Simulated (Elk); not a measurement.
Polar Kerr spectrum of SmAs (Fm-3m)

```
Sm As
1.0
     0.00000    2.96050    2.96050
     2.96050    0.00000    2.96050
     2.96050    2.96050    0.00000
Sm As
1 1
Cartesian
  0.0000 0.0000 0.0000
  2.9605 2.9605 2.9605
```

The source of the geometry is a structure as deposited in COD; atoms and cell stay fixed.

Settings: LDA, 8×8×8 k mesh, Fermi–Dirac smearing of 0.08 eV. Elk is version 11.2.3 with local patches, all-electron APW+lo. Site moments are integrated in spheres about the atoms. Seed fields start moments on Sm1↑, As2↓.

Spin–orbit coupling is on, with moments along z. The ground state is converged again, to looser thresholds, on a 13×13×13 mesh, where the moments are read and the optical conductivity of independent particles is summed with a Lorentzian width of 0.4 eV and a Drude term of the same width. θ + iε = −σxy/(σxx √(1 + 4πiσxx/ω)) for light along z, polarised along x, and the spin magnetisation along +z, which has the majority spins' angular momentum along −z.

```
ħω (eV)  rotation θ (°)  ellipticity ε (°)  Re σxx (10¹⁵ s⁻¹)  ω Im σxy (10³⁰ s⁻²)
   0.50          +0.256             -0.147               3.11               -0.071
   0.80          +0.418             +0.076               2.58               -0.128
   1.10          +0.308             +0.317               2.48               -0.135
   1.40          +0.128             +0.393               2.33               -0.100
   1.70          -0.027             +0.319               2.19               -0.056
   2.00          -0.001             +0.263               2.17               -0.067
   2.29          +0.015             +0.303               2.22               -0.102
   2.59          -0.023             +0.464               2.30               -0.178
   2.89          -0.303             +0.533               2.37               -0.196
   3.19          -0.529             +0.377               2.52               -0.137
   3.49          -0.639             +0.138               2.78               +0.004
   3.79          -0.587             -0.080               3.09               +0.190
   4.09          -0.545             -0.254               3.40               +0.417
   4.39          -0.297             -0.443               3.68               +0.625
   4.69          -0.068             -0.316               3.95               +0.439
   4.99          -0.039             -0.194               4.32               +0.310
   5.29          -0.044             -0.122               4.71               +0.233
   5.59          -0.104             -0.095               4.93               +0.274
   5.89          -0.100             -0.118               5.19               +0.340
   6.19          -0.108             -0.081               5.38               +0.320
   6.49          -0.184             -0.120               5.40               +0.548
   6.78          -0.128             -0.203               5.23               +0.494
```

Task: What spin and orbital moments go with this spectrum?

Result: Site moments (μB): Sm1 5.33, As2 -0.14. Cell moment 5.20 μB. Orbital moments in the spheres (μB, signed like the spin moments): Sm1 -2.100, As2 +0.004.

Elk makes no search for lower states. An unnamed-code run of the same cell ends with similar spin moments, but no second code checked the orbital moments or the optical spectrum, which moves with the basis, the empty states and the mesh. Without U a semilocal functional puts the f levels too near the Fermi level, which can change moments and the order of magnetic states; site and cell moments are spin moments. With open f shells a run can end in a state that isn't the lowest. Elk adds the coupling by second variation, which makes splittings of heavy p states low. The state reached may lie above the lowest one, so it isn't offered as the ground state. None of this fixes the real material's magnetic order: only patterns that fit the cell were computed, at zero temperature, with a functional that can overstate moments.

Time and hardware: the Elk run behind this (2 atoms in its input) took 4 min on 2 threads of Intel Xeon Platinum 8488C (Sapphire Rapids). Launch command: `OMP_NUM_THREADS=2 elk`. The host was shared, so the time is rough.
